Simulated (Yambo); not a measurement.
# KNbO3 (Pm-3m) in Yambo: notebook

One crystal, KNbO3, is run at these levels: PBEsol; tasks: optical spectrum.

Program: Yambo 5.3.0. These are calculated values, not measurements. Logs are shortened: lines on timing, memory, paths and dates and some standing lists are left out, and cuts for length are marked.

### Step 1. The crystal as given

It takes space group Pm-3m (No. 221, cubic). The conventional cell has a = 4.029 Å, b = 4.029 Å, c = 4.029 Å, α = 90.00°, β = 90.00°, γ = 90.00°. Nb (site symmetry m-3m) is surrounded by 6 O at 2.01 Å. K (site symmetry m-3m) has 12 O at 2.85 Å as nearest neighbours. Around O (site symmetry 4/mmm) lie 2 Nb at 2.01 Å.

Measurements of this composition are mostly on another form, of space group No. 38.

### Step 2. Optical spectrum, PBEsol

Contents of optics0.in:

```
optics
chi
Chimod= "IP"
% BndsRnXd
 1 | 40 |
%
% LongDrXd
 0 | 1 | 0 |
%
% QpntsRXd
 1 | 1 |
%
% EnRngeXd
 0 | 20 | eV
%
% DmRngeXd
 0.05 | 0.05 | eV
%
ETStpsXd= 300
```

Contents of scf.in:

```
&CONTROL
  calculation = 'scf'
  prefix = 'pwscf'
  outdir = './tmp'
  pseudo_dir = './pseudo'
/
&SYSTEM
  ibrav = 0
  A = 4.02918278
  nat = 5
  ntyp = 3
  ecutwfc = 59
  nbnd = 28
  occupations = 'smearing'
  smearing = 'fd'
  degauss = 0.00367493
  force_symmorphic = .true.
/
&ELECTRONS
  conv_thr = 1d-09
  electron_maxstep = 120
  mixing_beta = 0.5
/
ATOMIC_SPECIES
Nb    92.9064 Nb.upf
K     39.0983 K.upf
O     15.9990 O.upf
CELL_PARAMETERS alat
   1.0000000000    0.0000000000    0.0000000000
   0.0000000000    1.0000000000    0.0000000000
   0.0000000000    0.0000000000    1.0000000000
ATOMIC_POSITIONS alat
Nb     0.5000000000    0.5000000000    0.5000000000
K      0.0000000000    0.0000000000    0.0000000000
O      0.5000000000    0.5000000000    0.0000000000
O      0.5000000000    0.0000000000    0.5000000000
O      0.0000000000    0.5000000000    0.5000000000
K_POINTS automatic
6 6 6 0 0 0
```

Contents of nscf.in:

```
&CONTROL
  calculation = 'nscf'
  prefix = 'pwscf'
  outdir = './tmp'
  pseudo_dir = './pseudo'
/
&SYSTEM
  ibrav = 0
  A = 4.02918278
  nat = 5
  ntyp = 3
  ecutwfc = 59
  nbnd = 40
  occupations = 'fixed'
  force_symmorphic = .true.
/
&ELECTRONS
  conv_thr = 1d-08
  diago_full_acc = .true.
  diago_thr_init = 1d-06
/
ATOMIC_SPECIES
Nb    92.9064 Nb.upf
K     39.0983 K.upf
O     15.9990 O.upf
CELL_PARAMETERS alat
   1.0000000000    0.0000000000    0.0000000000
   0.0000000000    1.0000000000    0.0000000000
   0.0000000000    0.0000000000    1.0000000000
ATOMIC_POSITIONS alat
Nb     0.5000000000    0.5000000000    0.5000000000
K      0.0000000000    0.0000000000    0.0000000000
O      0.5000000000    0.5000000000    0.0000000000
O      0.5000000000    0.0000000000    0.5000000000
O      0.0000000000    0.5000000000    0.5000000000
K_POINTS automatic
6 6 6 0 0 0
```

Potentials or basis: PseudoDojo 0.4.1 SR PBEsol standard.

The run is started by

```sh
$ OMP_NUM_THREADS=1 pw.x -in scf.in > scf.out
$ OMP_NUM_THREADS=1 pw.x -in nscf.in > nscf.out
$ cd tmp/pwscf.save; p2y; mv SAVE ../..; cd ../..
$ OMP_NUM_THREADS=1 yambo
$ OMP_NUM_THREADS=1 yambo -F optics0.in -J optics0 -C optics0_out
```

Yambo's report:

```text
[... sections 02.01 to 02.04 as in the set-up run ...]

  [02.05] Energies & Occupations
  ==============================

  [X] === General ===
  [X] Electronic Temperature                        :  0.000000  0.000000 [eV K]
  [X] Bosonic    Temperature                        :  0.000000  0.000000 [eV K]
  [X] Finite Temperature mode                       : no
  [X] El. density                                   :  0.61152E+24 [cm-3]
  [X] Fermi Level                                   :  8.095348 [eV]

  [X] === Gaps and Widths ===
  [X] Conduction Band Min                           :  1.464619 [eV]
  [X] Valence Band Max                              :  0.000000 [eV]
  [X] Filled Bands                                  :  20
  [X] Empty Bands                                   :   21   40
  [X] Direct Gap                                    :  2.132267 [eV]
  [X] Direct Gap localized at k                     :  1
  [X] Indirect Gap                                  :  1.464619 [eV]
  [X] Indirect Gap between kpts                     :  20   1
  [X] Last valence band width                       :  0.920477 [eV]
  [X] 1st conduction band width                     :  3.747866 [eV]

 [03] Transferred momenta grid and indexing
 ==========================================

 IBZ Q-points                                      :  20
 BZ  Q-points                                      :  216

 K/Q-points units:
 rlu = crystal or reduced units; cc = cartesian coordinates; iku = interal k-units

 Q [ 1]         [rlu]:  0.000000  0.000000  0.000000
 Q [ 2]         [rlu]:  0.000000  0.000000  0.166667
 Q [ 3]         [rlu]:  0.000000  0.000000  0.333333
 Q [ 4]         [rlu]:  0.000000  0.000000 -0.500000
 Q [ 5]         [rlu]:  0.000000  0.166667  0.166667
 Q [ 6]         [rlu]:  0.000000  0.166667  0.333333
 Q [ 7]         [rlu]:  0.000000  0.166667 -0.500000
 Q [ 8]         [rlu]:  0.000000  0.333333  0.333333
 Q [ 9]         [rlu]:  0.000000  0.333333 -0.500000
 Q [10]         [rlu]:  0.000000 -0.500000 -0.500000
 Q [11]         [rlu]:  0.166667  0.166667  0.166667
 Q [12]         [rlu]:  0.166667  0.166667  0.333333
 Q [13]         [rlu]:  0.166667  0.166667 -0.500000
 Q [14]         [rlu]:  0.166667  0.333333  0.333333
 Q [15]         [rlu]:  0.166667  0.333333 -0.500000
 Q [16]         [rlu]:  0.166667 -0.500000 -0.500000
 Q [17]         [rlu]:  0.333333  0.333333  0.333333
 Q [18]         [rlu]:  0.333333  0.333333 -0.500000
 Q [19]         [rlu]:  0.333333 -0.500000 -0.500000
 Q [20]         [rlu]: -0.500000 -0.500000 -0.500000

 [04] Dipoles
 ============

  [04.01] Setup: observables and procedures
  =========================================

  [WARNING] [x,Vnl] slows the Dipoles computation. To neglect it rename the ns.kb_pp file
  [WF-Oscillators/G space/Transverse up loader] Normalization (few states)  min/max  :  0.36196E-17   1.0000

  [WR./optics0//ndb.dipoles]------------------------------------------------------
   Brillouin Zone Q/K grids (IBZ/BZ)                :   20  216   20  216
   RL vectors                                       :   4337 [WF]
   Fragmentation                                    : yes
   Electronic Temperature                           :  0.000000 [K]
   Bosonic    Temperature                           :  0.000000 [K]
   DIP band range                                   :    1   40
   DIP band range limits                            :  20  21
   DIP e/h energy range                             : -1.000000 -1.000000 [eV]
   RL vectors in the sum                            :   4337
   [r,Vnl] included                                 : yes
   Bands ordered                                    : yes
   Direct v evaluation                              : no
   Approach used                                    : G-space v
   Dipoles computed                                 : R V P [G-space]
   Wavefunctions                                    : Perdew, Burke & Ernzerhof SOL(X)+Perdew, Burke & Ernzerhof SOL(C)

  [WARNING] [r,Vnl^pseudo] included in position and velocity dipoles.

  [WARNING] In case H contains other non local terms, these are neglected

 [05] Optics
 ===========

 [X-CG] R(p) Tot o/o(of R):    5744   86400     100
```

Run time: 53 s. Hardware: 1 thread of Arm Neoverse V2, shared host; peak memory 0.24 GiB.

Results:

```yaml
Band_gap_on_the_k_mesh_mean-field_level: 1.46 eV, indirect (least direct gap 2.13 eV)
Electronic_dielectric_constant_along_the_field: 6.74
```

Dielectric function (along the field direction of the input):
```tsv
energy (eV)	real part	imaginary part
0.27	6.76	0.06
0.74	6.95	0.07
1.27	7.47	0.11
1.74	8.63	0.24
2.27	9.38	8.00
2.74	6.49	0.82
3.28	13.14	2.32
3.75	3.63	11.76
4.28	5.83	1.52
4.82	-1.50	8.18
5.28	-2.13	2.46
5.82	2.54	1.73
6.29	1.38	0.59
6.82	4.06	2.16
7.29	1.08	1.38
7.83	2.33	6.18
8.36	0.96	2.04
8.83	0.57	3.20
9.36	3.06	1.62
9.83	0.93	4.55
10.37	-0.65	1.97
10.84	-0.69	2.06
11.37	0.71	1.76
11.84	0.27	2.25
12.37	1.00	1.79
12.91	1.19	2.13
13.38	0.13	1.59
13.91	-0.09	2.18
14.38	0.34	1.04
14.92	0.88	0.74
15.38	1.06	1.31
15.92	1.21	0.81
16.45	0.94	1.15
16.92	1.10	1.39
17.46	1.13	1.69
17.93	1.48	1.31
18.46	1.70	0.74
18.93	2.25	1.65
19.46	2.00	2.22
20.00	1.21	2.57
```

Caveat: spectra need much finer meshes, so this one isn't converged; independent-particle spectra lack excitons. A k mesh can miss the band edges.

### Step 3. Optical spectrum, PBEsol

Contents of optics1.in:

```
optics
chi
Chimod= "HARTREE"
% BndsRnXd
 1 | 40 |
%
NGsBlkXd= 1 Ry
% LongDrXd
 0 | 1 | 0 |
%
% QpntsRXd
 1 | 1 |
%
% EnRngeXd
 0 | 15 | eV
%
% DmRngeXd
 0.1 | 0.1 | eV
%
ETStpsXd= 150
```

scf.in is that of step 2.

nscf.in is that of step 2.

Potentials or basis: PseudoDojo 0.4.1 SR PBEsol standard.

The run is started by

```sh
$ OMP_NUM_THREADS=1 pw.x -in scf.in > scf.out
$ OMP_NUM_THREADS=1 pw.x -in nscf.in > nscf.out
$ cd tmp/pwscf.save; p2y; mv SAVE ../..; cd ../..
$ OMP_NUM_THREADS=1 yambo
$ OMP_NUM_THREADS=1 yambo -F optics1.in -J optics1 -C optics1_out
```

Yambo's report:

```text
[... sections 02.01 to 02.04 as in the set-up run ...]

  [02.05] Energies & Occupations
  ==============================

  [X] === General ===
  [X] Electronic Temperature                        :  0.000000  0.000000 [eV K]
  [X] Bosonic    Temperature                        :  0.000000  0.000000 [eV K]
  [X] Finite Temperature mode                       : no
  [X] El. density                                   :  0.61152E+24 [cm-3]
  [X] Fermi Level                                   :  8.095348 [eV]

  [X] === Gaps and Widths ===
  [X] Conduction Band Min                           :  1.464619 [eV]
  [X] Valence Band Max                              :  0.000000 [eV]
  [X] Filled Bands                                  :  20
  [X] Empty Bands                                   :   21   40
  [X] Direct Gap                                    :  2.132267 [eV]
  [X] Direct Gap localized at k                     :  1
  [X] Indirect Gap                                  :  1.464619 [eV]
  [X] Indirect Gap between kpts                     :  20   1
  [X] Last valence band width                       :  0.920477 [eV]
  [X] 1st conduction band width                     :  3.747866 [eV]

[... 32 lines left out ...]

  [04.01] Setup: observables and procedures
  =========================================

  [WARNING] [x,Vnl] slows the Dipoles computation. To neglect it rename the ns.kb_pp file
  [WF-Oscillators/G space/Transverse up loader] Normalization (few states)  min/max  :  0.36196E-17   1.0000

  [WR./optics1//ndb.dipoles]------------------------------------------------------
   Brillouin Zone Q/K grids (IBZ/BZ)                :   20  216   20  216
   RL vectors                                       :   4337 [WF]
   Fragmentation                                    : yes
   Electronic Temperature                           :  0.000000 [K]
   Bosonic    Temperature                           :  0.000000 [K]
   DIP band range                                   :    1   40
   DIP band range limits                            :  20  21
   DIP e/h energy range                             : -1.000000 -1.000000 [eV]
   RL vectors in the sum                            :   4337
   [r,Vnl] included                                 : yes
   Bands ordered                                    : yes
   Direct v evaluation                              : no
   Approach used                                    : G-space v
   Dipoles computed                                 : R V P [G-space]
   Wavefunctions                                    : Perdew, Burke & Ernzerhof SOL(X)+Perdew, Burke & Ernzerhof SOL(C)

  [WARNING] [r,Vnl^pseudo] included in position and velocity dipoles.

  [WARNING] In case H contains other non local terms, these are neglected

 [05] Optics
 ===========

 [X-CG] R(p) Tot o/o(of R):    5744   86400     100
```

o-optics1.eps_q1_inv_rpa_dyson:

```text
# Absorption @ Q(1):   0.00000000      1.00000000      0.00000000    [q->0 direction]
#
# [ X ] Hartree size                              :  19
# [GEN] GF Energies                               : Perdew, Burke & Ernzerhof SOL(X)+Perdew, Burke & Ernzerhof SOL(C)
# [GEN] Green`s Function                          : T-ordered
#
# [GEN] Gauge                                     : Length
# [GEN] [r,Vnl] included                          : yes
#
#    E[1] [eV]          Im(eps)            Re(eps)            Im(eps_o)          Re(eps_o)
#
        0.000000           0.124627           6.704888           0.127017           6.733572
        0.100671           0.124980           6.708476           0.127381           6.737235
        0.201342           0.126047           6.719291           0.128485           6.748277
        0.302013           0.127860           6.737487           0.130360           6.766858
        0.402685           0.130471           6.763331           0.133061           6.793254
        0.503356           0.133959           6.797213           0.136671           6.827872
[... 142 lines left out ...]
        14.89933           0.888627           0.738350           0.842425           0.865661
        15.00000           0.957857           0.968984           0.946432           1.072427
#
```

It took 55 s on 1 thread of Arm Neoverse V2, shared host; peak memory 0.35 GiB.

What came out:

- Band gap on the k mesh, mean-field level: 1.46 eV, indirect (least direct gap 2.13 eV)
- Electronic dielectric constant along the field: 6.70
- Electronic dielectric constant along the field, independent particles: 6.73

Dielectric function (along the field direction of the input):
```csv
energy (eV),real part,imaginary part
0.30,6.74,0.13
0.60,6.84,0.14
1.01,7.11,0.17
1.41,7.64,0.25
1.71,8.40,0.42
2.11,10.78,2.64
2.52,4.42,4.58
2.92,8.01,2.14
3.22,10.79,2.61
3.62,3.33,13.12
4.03,0.81,3.43
4.43,7.61,4.99
4.73,3.23,11.95
5.13,-1.66,6.89
5.54,0.17,2.72
5.94,1.99,3.61
6.24,0.69,1.44
6.64,4.24,2.81
7.05,0.62,6.55
7.45,2.26,2.56
7.75,2.05,4.76
8.15,-0.07,2.94
8.56,1.97,2.46
8.96,1.48,2.57
9.26,1.90,2.16
9.66,1.86,5.28
10.07,-0.56,4.07
10.47,0.01,2.47
10.77,-0.67,2.27
11.17,-0.07,1.74
11.58,0.42,1.72
11.98,0.26,1.48
12.28,0.70,1.58
12.68,0.69,1.41
13.09,0.93,2.03
13.49,0.53,1.61
13.79,0.68,1.94
14.19,0.08,1.17
14.60,0.47,0.80
15.00,0.97,0.96
```

Caveat: spectra need much finer meshes, so this one isn't converged; these spectra lack excitons. A k mesh can miss the band edges.

(Continued in part 2 of 2.)
